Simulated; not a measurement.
Input of a run:

The input input.yaml:

```yaml
crystal:
  lattice:
    - [3.9924001523, 0.0, 0.0]
    - [-1.9962000762, 3.457519954, 0.0]
    - [0.0, 0.0, 7.03236271]
  atoms:
    - { symbol: Hf, position: [0.0, 0.0, 0.0] }
    - { symbol: Te, position: [0.6666666667, 0.3333333333, 0.75269935] }
    - { symbol: Te, position: [0.3333333333, 0.6666666667, 0.24730065] }
hamiltonian:
  xc: revpbe
  pseudopotentials: { kind: paw }
kpoints:
  mp_grid: { grid: [8, 8, 4] }
scf:
  occupations: { method: fermi_dirac, width: 0.05 }
output:
  forces: true
  stress: true
  eigenvalues: true
relax:
  f_tol: 0.01
  max_steps: 40
  cell: { stress_tol: 0.05 }
```

Potentials or basis: built-in PAW.

Run with:

```console
$ dft run input.yaml --threads 2 --pin off --max-ram 5632MiB --backend cpu --events-out ev --progress --plain --runs-dir out
```

(1) Estimate the band gap on the k mesh.

(2) Predict the relaxed cell.

(3) Estimate the relaxed volume.

(4) What does it give for the space group after relaxing (to 0.05 Å)?

Answers

(1) none (metal or under the smearing width).

(2) a = 4.016 Å, b = 4.016 Å, c = 8.979 Å, α = 90.00°, β = 90.00°, γ = 120.00°.

(3) 41.81 Å³/atom.

(4) P-3m1 (No. 164).

Caveat: the volume moved by over 15 %; this functional lacks dispersion, which binds the layers, so the pressure and a relaxed spacing across them are unreliable, and here the layers came unbound; the PAW data sets come from PBE, with cores solved anew for the run's functional, which leaves a small shift of forces and pressure.

The revPBE cell relaxation behind this (3 atoms in its input) took 59 s of wall time on 2 threads of Intel Xeon at 2.7 GHz, with a peak memory of 0.53 GiB. The host was shared, so the time is rough. The program was a development build.
